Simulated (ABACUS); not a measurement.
**YSb under changes of volume**

One of the cells (29.647 Å³/atom); the others are scaled copies at fixed shape and fractional positions:

```
Sb Y
1.0
     0.00000    3.09500    3.09500
     3.09500    0.00000    3.09500
     3.09500    3.09500    0.00000
Sb Y
1 1
Direct
  0.00000 0.00000 0.00000
  0.50000 0.50000 0.50000
```

| Quantity | Value |
| --- | --- |
| Program | ABACUS 3.10.1 |
| Functional | PBEsol |
| Potentials or basis | PseudoDojo NC SR 0.4.1 PBEsol standard |
| Cutoff | 1102 eV |
| Density cutoff | 4408 eV |
| Basis | plane waves |
| k mesh | 8 × 8 × 8 |
| Occupations | fermi-dirac, width 0.05 eV |
| Spin | no spin polarisation |

```tsv
volume (Å³/atom)	energy over the lowest point (meV/atom)	pressure (GPa)
27.868	4.23	1.9
28.461	0.00	0.4
29.054	0.93	-0.9
29.647	6.61	-2.1
30.240	16.52	-3.2
30.833	?	?
31.426	47.42	-5.1
```

Q: What does the run at 30.833 Å³/atom give?

A: Energy over the lowest point 30.25 meV/atom; pressure -4.2 GPa.

Worked out: A Birch-Murnaghan fit of order 3 (a polynomial in V^(-2/3)) to the other rows has its minimum at 28.64 Å³/atom with B0 = V·E''(V) = 66 GPa and B' = 4.0. It gives 30.24 meV/atom at 30.833 Å³/atom, against the run's 30.25, and -dE/dV = -4.2 GPa, against -4.2.

Energies are extrapolated to zero smearing.

Time and hardware: 7 timed runs behind this (PBEsol equation of state; inputs of 2 atoms) took 12 to 16 s of wall time each (median 12 s), on 4 MPI ranks of Intel Xeon Platinum 8259CL (Skylake/Cascade Lake). Launch command: `OMP_NUM_THREADS=1 mpirun -np 4 abacus > log`. The hosts were shared with other jobs.
